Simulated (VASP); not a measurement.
# La2Bi2S4OF: relaxation of cell and atoms with PBEsol

La2Bi2S4OF:

```
La Bi S O F
1.0
     4.03859    0.00000    0.00000
     0.00000    4.03859    0.00000
     0.00000    0.00000   13.09621
La Bi S O F
2 2 4 1 1
Direct
  0.50000 0.00000 0.10649
  0.00000 0.50000 0.89351
  0.50000 0.00000 0.61496
  0.00000 0.50000 0.38504
  0.50000 0.00000 0.38145
  0.00000 0.50000 0.61855
  0.50000 0.00000 0.81487
  0.00000 0.50000 0.18513
  0.50000 0.50000 0.00000
  0.00000 0.00000 0.00000
```

The cell comes from a database or a generator and needn't be the stable form of this composition.

```
Program                : VASP 6.6.1
Task                   : relaxation of cell and atoms
Functional             : PBEsol
Potentials or basis    : VASP PAW PBE potentials, release 64 (La, Bi_d, S, O, F)
Cutoff                 : 600 eV
k mesh                 : 8 × 8 × 2
Occupations            : gaussian, width 0.03 eV
Spin                   : no spin polarisation
Further INCAR settings : ALGO = Normal; EDIFF = 1e-07; IBRION = 2; EDIFFG = -0.005; NSW = 90; ISIF = 3
```

```
Relaxed volume                         : 21.35 Å³/atom
Relaxed cell                           : a = 4.038 Å, b = 4.038 Å, c = 13.095 Å, α = 90.00°, β = 90.00°, γ = 90.00°
Space group after relaxing (to 0.05 Å) : P-4m2 (No. 115)
Energy gained by relaxing              : 0.0 meV/atom
Ionic steps                            : 2
Pressure after relaxing                : 0.0 GPa
Largest force after relaxing           : 0.003 eV/Å
Band gap on the k mesh                 : none (metal or under the smearing width)
```

Forces on the atoms (eV/Å):
```
La   0.000  0.000 -0.001
La   0.000  0.000  0.001
Bi   0.000  0.000  0.000
Bi   0.000  0.000  0.000
S    0.000  0.000  0.003
S    0.000  0.000 -0.003
S    0.000  0.000  0.003
S    0.000  0.000 -0.003
O    0.000  0.000  0.000
F    0.000  0.000  0.000
```

Final structure:
```
La Bi S O F
1.0
     4.03783    0.00000    0.00000
     0.00000    4.03783    0.00000
     0.00000    0.00000   13.09506
La Bi S O F
2 2 4 1 1
Direct
  0.50000 0.00000 0.10645
  0.00000 0.50000 0.89355
  0.50000 0.00000 0.61496
  0.00000 0.50000 0.38504
  0.50000 0.00000 0.38146
  0.00000 0.50000 0.61854
  0.50000 0.00000 0.81487
  0.00000 0.50000 0.18513
  0.50000 0.50000 0.00000
  0.00000 0.00000 0.00000
```

Levels at points of the mesh, in eV from the Fermi level:
```
           k point  band 42  band 43  band 44  band 45  band 46  band 47
(0.00, 0.00, 0.00)    -2.32    -2.22    -2.22     0.42     1.03     1.58
(0.50, 0.00, 0.00)    -2.52    -1.78    -1.76    -0.73    -0.67    -0.05
(0.50, 0.50, 0.00)    -3.34    -2.38    -2.38     1.67     1.74     1.74
(0.00, 0.00, 0.50)    -2.25    -2.25    -1.85     0.42     1.02     1.35
(0.50, 0.00, 0.50)    -2.77    -1.78    -1.78    -0.74    -0.67    -0.05
(0.50, 0.50, 0.50)    -3.34    -2.56    -2.56     1.69     1.74     1.76
```

It took 2.6 min on 4 MPI ranks on AMD EPYC 9R45 96-Core Processor (Zen 5), on a shared host, peak memory 0.63 GiB a rank.

Caveat: the PAW data sets were made with another functional, which shifts forces and pressure a little; spin-orbit coupling is left out, which moves the levels of the heavy elements; an odd number of electrons without spin polarisation forces a metal; a magnetic or distorted state may lie lower.
